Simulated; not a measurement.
Debugging a check of PAW against all-electron LAPW of Li, space group P6_3/mmc (unnamed code's Python interface).

`li_paw_lapw.py`
```python
'''PAW against all-electron LAPW for Li.'''

import dft as az
import numpy as np

K_LENGTH = 20
SMEARING = 'fermi_dirac'
SIGMA = 0.1


def count_gap(report):
    # lowest empty less highest filled band, counting bands; zero where they overlap
    return max(report.get('gap_by_band_count_ev') or 0.0, 0.0)

system = (
    az.Lattice.from_parameters(3.034386, 3.034386, 10.216208, alpha=90, beta=90, gamma=120)
    .space_group(0)
    .atom('Li', (0.0, 0.0, 0.0))
    .atom('Li', (1 / 3, 2 / 3, 0.25))
)

job = (
    system.calculation()
    .kpoints(length=K_LENGTH)
    .functional(az.Functional.LDA)
    .occupations(SMEARING, width=SIGMA)
    .stress()
    .forces()
    .band_table()
)
variants = {
    'PAW': job.pseudopotentials('paw'),
    'LAPW': job.pseudopotentials('all_electron', lapw=True),
}
# totals differ by the cores that each treatment holds, so compare what does not depend on them
rows = []
for label, variant in variants.items():
    data = variant.run(threads=1).report
    levels = np.array(data['eigenvalues_ev'][0]) - data['fermi_energy_ev']
    print(label, 'levels at the first k-point near E_F:', np.round(levels[np.abs(levels) < 5], 3))
    rows.append((label, data['n_electrons'], np.trace(data['stress_gpa']) / 3, float(np.abs(data['forces_ev_ang']).max()), count_gap(data)))
lines = [','.join(['treatment', 'electrons in bands', 'P GPa', 'max force component eV/A', 'gap by band count eV'])] + [','.join(f'{v:.4f}' if isinstance(v, float) else str(v) for v in row) for row in rows]
print('\n'.join(lines))
with open('paw_lapw.csv', 'w') as handle:
    handle.write('\n'.join(lines) + '\n')
```

```console
$ python li_paw_lapw.py
Traceback (most recent call last):
  File "li_paw_lapw.py", line 17, in <module>
    .space_group(0)
     ~~~~~~~~~~~^^^
  ...
dft.errors.InputError: .space_group(0): the space groups are numbered 1 to 230, got 0  [crystal.space_group]
$ echo $?
1
```
(Library frames cut from the traceback.)

Find the fault and give the corrected script.

The fault: space groups are numbered 1 to 230. The correction:

```diff
--- before
+++ after
@@ -16,3 +16,3 @@
     az.Lattice.from_parameters(3.034386, 3.034386, 10.216208, alpha=90, beta=90, gamma=120)
-    .space_group(0)
+    .space_group(194)
     .atom('Li', (0.0, 0.0, 0.0))
```

After the fix:

```console
$ python li_paw_lapw.py
DeckWarning: basis.ecutwfc = 420 eV, auto-derived from the records' recommended cutoffs: set by Li (normal level)
PAW levels at the first k-point near E_F: [-3.416 -2.366 -2.365 -0.095  2.774]
LAPW levels at the first k-point near E_F: [-3.416 -2.367 -2.366 -0.094  2.772]
treatment,electrons in bands,P GPa,max force component eV/A,gap by band count eV
PAW,12.0000,-0.8833,0.0000,0.0000
LAPW,12.0000,-0.8766,0.0000,0.0000
```
(Warnings from the package without file and line.)

Reading the output:
- The computed bands are complete only to about 3.2 eV above the Fermi level.
- The mesh is modest for a metal, so energies can be off by several to tens of meV an atom and pressures by half a GPa or more; differences at equal mesh fare better.
- A gap by band count of zero or less means overlapping bands, a metal.
- This isn't the structure that Li takes at ambient conditions.
- Gaps and levels are Kohn-Sham values on a finite set of k-points.
- Pressure is positive in compression; the treatments may keep other shells as core, so totals and counts of electrons can differ.
- Finished in 2.4 s on 1 thread of Arm Neoverse V2 (shared host), peak memory 0.36 GiB.
